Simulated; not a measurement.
# ZrS: what symmetry allows forces and stress to be

```yaml
crystal:
  lattice:
    - [0.00000, 2.62500, 2.62500]
    - [2.62500, 0.00000, 2.62500]
    - [2.62500, 2.62500, 0.00000]
  atoms:
    - { symbol: Zr, position: [0.04286, 0.95714, 0.04286] }
    - { symbol: S, position: [0.50000, 0.50000, 0.50000] }
```

Level of theory: DFT PBE, scalar-relativistic, plane waves, PAW.

Settings: cutoff 420 eV, Γ-centred mesh 12×12×12 on the computed 2-atom cell, Gaussian smearing of 0.10 eV; no spin polarisation.

This distorted cell has space group I4mm, with 8 operations.

Q: Without a calculation: in which directions can each atom feel a force?

A: A force must be left unchanged by every operation that keeps its atom in place, so it lies in the space that those operations leave fixed. Atoms that the group maps onto each other feel forces of one size.
```csv
atom,site symmetry,operations at the site,equivalent to atom,allowed force (Cartesian)
Zr1,4mm,8,1,"along (0.00, 1.00, 0.00)"
S2,4mm,8,2,"along (0.00, 1.00, 0.00)"
```

That leaves 2 independent force components of 6, tied by 1 condition that the forces sum to zero, so 1 remains. A relaxation in this cell that keeps the symmetry moves the atoms in these directions alone.

Q: And the stress tensor?

A: It must be invariant under the point group, which leaves 2 independent components: yz, xz, xy vanish; xx = zz.

Q: Do the computed values obey this?

A: Yes. Forces (eV/Å):
```
Zr1  0.000 -1.379  0.000
S2   0.000  1.379  0.000
```

Stress (GPa, compression positive, xx yy zz yz xz xy): -2.36 8.84 -2.36 0.00 0.00 0.00. The program imposes the same operations on density, forces and stress, so this confirms the analysis and is no independent test of the calculation.

Cost: the PBE single point behind this (2 atoms in its input) took 9.2 s on one thread (processor not recorded). The program was a development build.
